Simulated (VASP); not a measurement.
## MgSb: single point with PBEsol

Crystal: MgSb.

```xyz
2
Lattice="0.0000 2.9759 2.9759 2.9759 0.0000 2.9759 2.9759 2.9759 0.0000" Properties=species:S:1:pos:R:3 pbc="T T T"
Mg    0.0000    0.0000    0.0000
Sb    2.9759    2.9759    2.9759
```

The cell comes from a database or a generator and needn't be the stable form of this composition.

- Program: VASP 6.6.1
- Task: single point
- Functional: PBEsol
- Potentials or basis: VASP PAW PBE potentials, release 64 (Mg, Sb)
- Cutoff: 520 eV
- k mesh: 14 × 14 × 14
- Occupations: gaussian, width 0.15 eV
- Spin: no spin polarisation

* Pressure: -1.7 GPa
* Band gap on the k mesh: none (metal or under the smearing width)

Levels at points of the mesh, in eV from the Fermi level:
```csv
k point,band 2,band 3,band 4,band 5,band 6,band 7
"(0.00, 0.00, 0.00)",1.04,1.04,1.04,3.23,5.96,5.96
"(0.50, 0.00, 0.00)",-4.61,0.44,0.44,3.53,4.42,4.42
"(0.50, 0.50, 0.00)",-3.77,-1.18,-1.18,0.54,2.93,10.58
```

It took 14 s on 1 thread of Intel(R) Xeon(R) 6975P-C (Granite Rapids), on a shared host, peak memory 0.21 GiB.

Caveat: the PAW data sets were made with another functional, which shifts forces and pressure a little. The run has no spin-orbit coupling, so splittings on Sb are missing.
